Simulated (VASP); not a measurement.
KNbO3:

```xyz
5
Lattice="4.0292 0.0000 0.0000 0.0000 4.0292 0.0000 0.0000 0.0000 4.0292" Properties=species:S:1:pos:R:3 pbc="T T T"
Nb    2.0146    2.0146    2.0146
K     0.0000    0.0000    0.0000
O     2.0146    2.0146    0.0000
O     2.0146    0.0000    2.0146
O     0.0000    2.0146    2.0146
```

Measurements of this composition are mostly on another form, of space group No. 38.

| Property | Result |
| --- | --- |
| Program | VASP 6.6.1 |
| Task | single point |
| Functional | PBE |
| Potentials or basis | VASP PAW PBE potentials, release 64 (Nb_sv, K_sv, O) |
| Cutoff | 520 eV |
| k mesh | 7 × 7 × 7 |
| Occupations | fermi-dirac, width 0.05 eV |
| Spin | no spin polarisation |

On this cell: pressure -0.5 GPa; largest force zero by symmetry; band gap on the k mesh 1.56 eV, indirect (least direct gap 2.17 eV).

The same run follows on a disturbed copy (atoms moved at random, drawn with an rms of 0.05 Å):

```
Nb K O
1.0
     4.02918    0.00000    0.00000
     0.00000    4.02918    0.00000
     0.00000    0.00000    4.02918
Nb K O
1 1 3
Direct
  0.49842 0.49171 0.51247
  0.00548 0.00732 0.99458
  0.50461 0.49923 0.00112
  0.48537 0.00003 0.50695
  0.99989 0.50186 0.50330
```

Question: What changes?

Answer: The energy moves by +2.6 meV/atom; pressure -0.2 GPa; largest force 0.377 eV/Å; band gap on the k mesh 1.61 eV, indirect (least direct gap 2.23 eV).

Forces in eV/Å, atoms in the order of the input:
```
Nb   0.033 -0.067  0.102
K   -0.117 -0.177  0.211
O   -0.033  0.032 -0.095
O    0.271  0.222 -0.139
O   -0.153 -0.010 -0.080
```

Stress tensor (GPa, compression positive):
```
-0.39 -0.04 -0.11
-0.04 -0.22 -0.08
-0.11 -0.08  0.08
```

Caveats: an odd mesh through Γ misses points on the zone boundary, where band edges often lie.

Run times: of two timed runs behind this (PBE single point; inputs of 5 atoms), the shorter took 18 s of wall time and the longer 2.3 min, on one MPI rank of Intel Xeon 6975P-C (Granite Rapids). Launch command: `mpirun -np 1 vasp_std > vasp.out`. The hosts were shared with other jobs, which can slow a run.
